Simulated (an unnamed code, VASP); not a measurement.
NbH2 in VASP and in the unnamed code

```xyz
3
Lattice="0.0000 2.2662 2.2662 2.2662 0.0000 2.2662 2.2662 2.2662 0.0000" Properties=species:S:1:pos:R:3 pbc="T T T"
Nb    0.0000    0.0000    0.0000
H     3.3993    3.3993    3.3993
H     1.1331    1.1331    1.1331
```

Change from the starting cell: volume scaled by 0.98.

Alike in both runs: task single point; functional PBE; k mesh 10 × 10 × 10; occupations fermi-dirac, width 0.05 eV; no spin polarisation.

|  | VASP | unnamed code |
| --- | --- | --- |
| version | VASP 6.6.1 | unnamed code |
| potentials or method | VASP PAW PBE potentials, release 64 (Nb_sv, H) | unnamed-code PAW |
| plane-wave cutoff (eV) | 520 | 420 |
| valence electrons in the cell | 15 | 15 |

|  | VASP | unnamed code | unnamed code less VASP |
| --- | --- | --- | --- |
| gap on the k mesh at the Fermi level (eV) | none | none | - |
| pressure (GPa) | 2.8 | 3.3 | +0.47 |

A gap of «none» marks a metal or a gap that the smearing closes. With one functional, cell and mesh, what is left measures potentials, basis and numerics.

Time and hardware:

- unnamed code: 0.9 s of wall time on 2 threads of an Arm Neoverse N1, started by `dft run input.yaml --threads 2 --pin off --max-ram 5120MiB --backend cpu --events-out ev --progress --plain --runs-dir out`.

Each run was timed once on a shared host, so it is rough. A run may also have computed things that aren't shown. The unnamed code was a development build.
